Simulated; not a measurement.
**From the elastic tensor of AlAs at 3 GPa (stress–strain coefficients) to moduli and sound speeds**

All numbers below come from DFT LDA, scalar-relativistic, plane waves, PAW. Cutoff 420 eV, 12×12×4 k-points (Γ-centred), fixed occupations. No spin polarisation.

Symmetry: P6_3mc, No. 186, hexagonal system. Conventional cell: a = 3.922 Å, b = 3.922 Å, c = 6.452 Å, α = 90.00°, β = 90.00°, γ = 120.00°. Al (site symmetry 3m) has 4 As at 2.41 Å as nearest neighbours. As (site symmetry 3m) has 4 Al at 2.41 Å as nearest neighbours.

Relaxed-ion constants (GPa, on the Cartesian axes of the calculation):
```
146.5  65.9  49.5   0.0   0.0   0.0
 65.9 146.5  49.5   0.0   0.0   0.0
 49.4  49.4 169.3   0.0   0.0   0.0
  0.0   0.0   0.0  31.4   0.0   0.0
  0.0   0.0   0.0   0.0  31.4   0.0
  0.0   0.0   0.0   0.0   0.0  40.3
```

Density 3.938 g/cm³; 4 atoms in 85.94 Å³.

The values that follow are for a polycrystal of randomly turned grains, by Hill's mean where one number stands.

```
Bulk modulus, Voigt / Reuss / Hill          : 88.0 / 88.0 / 88.0 GPa
Shear modulus, Voigt / Reuss / Hill         : 40.5 / 38.4 / 39.4 GPa
Young's modulus                             : 103 GPa
Poisson ratio                               : 0.305
Pugh ratio B/G                              : 2.23
Universal anisotropy index                  : 0.27
Longitudinal and transverse sound speeds    : 5974 and 3164 m/s
Debye temperature from the mean sound speed : 379 K
```

This wurtzite form isn't the usual stable structure of the compound at low pressure.

Cost: 1 run of about 11 core-minutes, on Arm Neoverse V1 (shared hosts).